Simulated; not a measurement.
The system is ZrO2.

```xyz
12
Lattice="5.1487 0.0000 0.0000 0.0000 5.2023 0.0000 -0.8478 0.0000 5.2552" Properties=species:S:1:pos:R:3 pbc="T T T"
Zr    0.8210    2.3946    3.7259
Zr    3.0560    4.9958    4.1568
Zr    3.4799    2.8077    1.5293
Zr    1.2449    0.2065    1.0983
O    -0.3601    0.8766    4.4474
O     4.2372    3.4777    3.4353
O     4.6611    4.3257    0.8077
O     0.0637    1.7246    1.8199
O     1.4816    3.8710    5.1459
O     2.3954    1.2699    2.7369
O     2.8193    1.3313    0.1093
O     1.9055    3.9324    2.5183
```

Base run:

```yaml
Program: an electronic-structure code
Functional: PBE
Potentials_or_basis: built-in PAW
Cutoff: 250 eV
Density_cutoff: 1000 eV
k_mesh: 5 × 5 × 5
Occupations: fermi-dirac, width 0.05 eV
Spin: no spin polarisation
```

Its results: band gap on the k mesh 3.69 eV, indirect (least direct gap 3.72 eV); pressure 0.8 GPa; largest force 0.304 eV/Å.

The run is repeated on the same cell with these changes: cutoff from 250 eV to 420 eV (not typed: the program's choice for these potentials); k mesh from 5 × 5 × 5 to 9 × 9 × 9. What comes out?

Band gap on the k mesh 3.68 eV, indirect (least direct gap 3.72 eV); pressure 4.9 GPa; largest force 0.139 eV/Å.

Caveats: odd divisions of the mesh miss points on the zone boundary, where band edges often lie, so the gap on the mesh can be too wide; the pressure holds a Pulay correction of +75.4 GPa for the finite cutoff (some runs); the cutoff lies under the one recommended for these potentials (some runs).

A k mesh can miss the band edges.

Timing: of two timed runs behind this (PBE single point; inputs of 12 atoms), the shorter needed 2.2 s of wall time and the longer 20 s, on 4 threads of Arm Neoverse V2. Launch command: `dft run input.yaml --threads 4 --pin off --max-ram 11264MiB --backend cpu --events-out ev --progress --plain --runs-dir out`. The hosts were shared, and the program was a development build.
